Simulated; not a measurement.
## As in place of O: one defect, several hosts

Each run holds one such defect in a supercell of its host and relaxes the ions at the host's lattice; DFT with the program (plane waves and PAW, scalar-relativistic, PBE). A charged cell has a uniform background.

(1) In which hosts do the neighbours move most?

Results:

(1) 

```
                                  host  source of the cell  atoms in the cell  neighbours in the host (Å)  after relaxing (Å)  change (%)  gap on the mesh (eV)
Al2O3 (R-3c, corundum, cell charge -1)                 COD                 40           4 Al at 1.85–1.97           2.10–2.19       +12.0                   3.2
          Al2O3 (Pbcn, cell charge -1)                  MP                 40           4 Al at 1.87–1.97           2.16–2.23       +14.6                   2.5
ZnO (P6_3mc, wurtzite, cell charge -1)                 COD                 48                4 Zn at 1.98           2.26–2.29       +15.0                  none
ZrO2 (Fm-3m, fluorite, cell charge -1)                  MP                 24                4 Zr at 2.20                2.35        +6.7                   1.9
HfO2 (Fm-3m, fluorite, cell charge -1)                 COD                 24                4 Hf at 2.21                2.37        +6.9                   2.2
```

The neighbours move outwards in every host. The change is +15.0 % in ZnO (P6_3mc, wurtzite, cell charge -1) at one end and +6.7 % in ZrO2 (Fm-3m, fluorite, cell charge -1) at the other. The rank correlation of the change with the host's own bond length is -0.50.

The perfect cells hold 24 to 48 atoms, so the defects feel their images. No gap above 0.1 eV remains in the cell of ZnO (P6_3mc, wurtzite, cell charge -1), so the state there may be spread over the cell or only partly filled; the count of electrons, a small gap of the host in PBE or the small cell can cause that. The atoms started on their sites, so minima off the site may be missed. Runs in which the defect rebuilt its surroundings (a neighbour moved by more than 0.75 Å, or the shell split) are left out, so the table shows the tamer cases. This high-symmetry form of ZrO2 is unstable when cold, to shifts of the oxygen columns, towards the tetragonal form, which the symmetry of the start holds back wholly or in part. This high-symmetry form of HfO2 is unstable when cold, to shifts of the oxygen columns, towards the tetragonal form, which the symmetry of the start holds back wholly or in part.

Cost: 5 timed runs behind this (inputs of 24 to 48 atoms) needed 80 s to 6.7 min of wall time each (median 4.1 min), on 1 to 4 threads of Arm Neoverse V1 or Arm Neoverse V2. Launch command of the longest: `dft run input.yaml --threads 1 --pin off --max-ram 3072MiB --backend cpu --events-out ev --progress --plain --runs-dir out`. The machines were shared, and the program was a development build.
